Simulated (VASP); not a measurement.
## AgI: single point with PBEsol

AgI:

```
Ag I
1.0
     0.00000    2.92850    2.92850
     2.92850    0.00000    2.92850
     2.92850    2.92850    0.00000
Ag I
1 1
Cartesian
  2.9285 2.9285 2.9285
  -0.1000 0.0000 0.0000
```

Measurements of this composition are mostly on another form, of space group No. 229.

```json
{
 "Program": "VASP 6.6.1",
 "Task": "single point",
 "Functional": "PBEsol",
 "Potentials or basis": "VASP PAW PBE potentials, release 64 (Ag, I)",
 "Cutoff": "520 eV",
 "k mesh": "6 × 6 × 6",
 "Occupations": "gaussian, width 0.01 eV",
 "Spin": "no spin polarisation",
 "Dipole correction": "no",
 "Further INCAR settings": "ALGO = Normal; EDIFF = 1e-06; NBANDS = 16"
}
```

| Item | Value |
| --- | --- |
| Pressure | 3.8 GPa |
| Largest force | 0.178 eV/Å |
| Band gap on the k mesh | 0.20 eV, indirect (least direct gap 2.72 eV) |

Forces on the atoms (eV/Å):
```
Ag  -0.178  0.000  0.000
I    0.178  0.000  0.000
```

Stress tensor (GPa, compression positive):
```
4.29 0.00 0.00
0.00 3.63 0.00
0.00 0.00 3.63
```

Levels at points of the mesh, in eV from the valence-band top:
```
           k point  band 7  band 8  band 9  band 10  band 11  band 12
(0.00, 0.00, 0.00)   -1.69   -1.69   -1.66     1.06     7.92     7.93
(0.50, 0.00, 0.00)   -3.15   -0.01    0.00     2.85     4.91     4.93
(0.50, 0.50, 0.00)   -3.14   -3.05   -3.01     0.20     5.11     9.84
(0.00, 0.50, 0.50)   -3.13   -3.10   -3.10     0.21     5.14     9.86
```

Wall time 21 s on 1 thread of Intel(R) Xeon(R) Platinum 8375C CPU @ 2.90GHz (Ice Lake), on a shared host, peak memory 0.18 GiB.

Caveat: the PAW data sets were made with another functional, which shifts forces and pressure a little; spin-orbit coupling is left out, which moves the levels of the heavy elements. A k mesh can miss the band edges.
